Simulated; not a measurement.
# Cr3Ir: the lowest state among those tried

Cr3Ir is taken as a measured crystal structure (space group Pm-3n), 8 atoms in the cell. The computed pressure is over 10 GPa in size, so the cell is far from the computed equilibrium volume. Source: COD entry 1525149, which need not be the ambient phase.

```xyz
8
Lattice="4.6680 0.0000 0.0000 0.0000 4.6680 0.0000 0.0000 0.0000 4.6680" Properties=species:S:1:pos:R:3 pbc="T T T"
Cr    1.1670    0.0000    2.3340
Cr    2.3340    3.5010    0.0000
Cr    3.5010    0.0000    2.3340
Cr    2.3340    1.1670    0.0000
Cr    0.0000    2.3340    3.5010
Cr    0.0000    2.3340    1.1670
Ir    0.0000    0.0000    0.0000
Ir    2.3340    2.3340    2.3340
```

Site labels below count the atoms in this order, from 1.

These are results of DFT, LDA, PAW, plane waves, scalar-relativistic, not measurements.

```yaml
plane_wave_cutoff: 420 eV
k_point_mesh: 5×5×5 (Γ-centred)
occupations: Fermi–Dirac smearing, 0.1 eV
```

“Lowest” means lowest among the runs made in this cell.

A plain SCF has the search for lower states switched off and ends at the first converged state.

Q: Which state comes out lowest among 5 converged runs with various starts and settings? Give the order, the site moments and the gap.

A: Non-magnetic, no gap on the k-mesh.

Machine: 2 threads of x86-64 server CPU, with other jobs on the host.

Q: About how long does the run “parallel moments, plain SCF [Cr1 3.00, Cr2 3.00, Cr3 3.00, Cr4 3.00, Cr5 3.00, Cr6 3.00, Ir7 1.00, Ir8 1.00 μB]” take there, and how much memory does it need?

A: 21 s, 0.49 GiB (18 iterations, 10 k-points after symmetry).

The run behind this (8 atoms in its input) needed 21 s of wall time on 2 threads (processor not recorded). The program was a development build.
